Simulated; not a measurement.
Mg2Ge:

```xyz
3
Lattice="0.0000 3.1890 3.1890 3.1890 0.0000 3.1890 3.1890 3.1890 0.0000" Properties=species:S:1:pos:R:3 pbc="T T T"
Ge    0.0000    0.0000    0.0000
Mg    4.7835    4.7835    4.7835
Mg    1.5945    1.5945    1.5945
```

Base run:

```yaml
Program: an electronic-structure code
Functional: r2SCAN
Potentials_or_basis: all-electron LAPW, scalar-relativistic
Cutoff: 178 eV (chosen from the basis error)
Basis_error_allowed: 0.002 eV/atom
k_mesh: 7 × 7 × 7
Occupations: fermi-dirac, width 0.05 eV
Spin: no spin polarisation
```

Its results: band gap on the k mesh 0.58 eV, indirect (least direct gap 1.64 eV); pressure -0.3 GPa.

Q: The run is repeated on the same cell with these changes: functional from r2SCAN to PBE. What comes out?

A: Band gap on the k mesh 0.28 eV, indirect (least direct gap 1.06 eV); pressure 1.0 GPa.

r2SCAN gives the wider gap, since meta-GGAs in the generalised Kohn-Sham scheme recover part of the derivative discontinuity.

Caveats: the mesh misses the band edges, which the band path finds closer together.

Wall-clock times with 3 atoms in the input: PBE band structure, 5.7 s; r2SCAN band structure, 6.1 s. They ran on 2 threads of AMD EPYC 7R43 (Zen 3). The times give a sense of scale, and aren't a controlled comparison. The hosts were shared with other jobs. The program was a development build.
